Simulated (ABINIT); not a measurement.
SrMoO3:

```xyz
5
Lattice="4.0806 0.0000 0.0000 0.0000 4.0806 0.0000 0.0000 0.0000 4.0806" Properties=species:S:1:pos:R:3 pbc="T T T"
Mo    0.0000    0.0000    0.0000
Sr    2.0403    2.0403    2.0403
O     0.0000    0.0000    2.0403
O     0.0000    2.0403    0.0000
O     2.0403    0.0000    0.0000
```

The cell is a database's computed one.

Base run:

| Quantity | Value |
| --- | --- |
| Program | ABINIT 10.8.3 (patched build) |
| Functional | BP86 |
| Potentials or basis | JTH PAW PBE v2.0 |
| Cutoff | 626 eV |
| k mesh | 7 × 7 × 7 |
| Occupations | fermi-dirac, width 0.05 eV |
| Spin | no spin polarisation |

Its results: band gap on the k mesh none (metal or under the smearing width); pressure -10.0 GPa.

Question: The run is repeated on the same cell with these changes: functional from BP86 to HCTH407. What comes out?

Answer: Band gap on the k mesh none (metal or under the smearing width); pressure -8.6 GPa.

Caveats: the PAW data sets were made with another functional, which shifts forces and pressure a little.

Wall time of the runs with 5 atoms in the input: HCTH407 band structure, 2.5 min; BP86 band structure, 2.5 min. They ran on one thread of Arm Neoverse V1. Launch command: `abinit run.abi > log 2>&1`. The times give a sense of scale, and aren't a controlled comparison. The hosts were shared with other jobs, which can slow a run.
